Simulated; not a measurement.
ReNCl4 (I4) from a database of computed structures, relaxed with r2SCAN+rVV10, was run under altered settings. All numbers are computed, without spin polarisation but where a row says otherwise.

```yaml
crystal:
  lattice:
    - [-4.10839, 4.10839, 2.00139]
    - [4.10839, -4.10839, 2.00139]
    - [4.10839, 4.10839, -2.00139]
  atoms:
    - { symbol: Re, position: [0.01509, 0.01509, 0.00000] }
    - { symbol: N, position: [0.43109, 0.43109, 0.00000] }
    - { symbol: Cl, position: [0.19206, 0.85161, 0.18921] }
    - { symbol: Cl, position: [0.85161, 0.66240, 0.65955] }
    - { symbol: Cl, position: [0.00285, 0.19206, 0.34045] }
    - { symbol: Cl, position: [0.66240, 0.00285, 0.81079] }
```

The base run's other keys:
```yaml
kpoints:
  mp_grid: { grid: [4, 4, 4] }
hamiltonian:
  xc: hse06
scf:
  occupations: { method: fixed }
  n_extra_bands: 5
```

It takes 25 iterations with 2635 plane waves at 420 eV and 14 k points, and leaves a mean stress of +0.18 GPa. The gap over this mesh is 1.913 eV. It ran on 4 threads of Arm Neoverse N1 (shared host).

Outcomes, with energy and stress as changes against the base:
```
           setting    outcome  ΔF (meV/atom)  Δ mean stress (GPa)  gap on the mesh (eV)  iterations  wall time
hamiltonian.xc: hf  converged              –                 +0.7                 8.874          41    2.5 min
basis.ecutwfc: 750    cut off              –                    –                     –           7    2.7 min
```
A dash marks a value that wasn't obtained or can't be compared. «Cut off» means the job's short time limit, which needn't be the setting's fault. Stress is positive in compression. The base took 98 s.

- hamiltonian.xc: hf. The mean stress moves by +0.7 GPa (single components by up to 3.1) and the gap on the mesh by +6.961 eV (to 8.874). It's another functional on the same cell, so totals aren't comparable.
- basis.ecutwfc: 750. It was cut off at its time limit, after 7 iterations (the base needs 25).

No spin-orbit coupling is included; it can move band edges with weight on the heavy atoms by tenths of an eV.

The stress of a hybrid is loosely converged in these runs.

The meshes of the hybrids are coarse, so their gaps aren't converged to the digits shown.
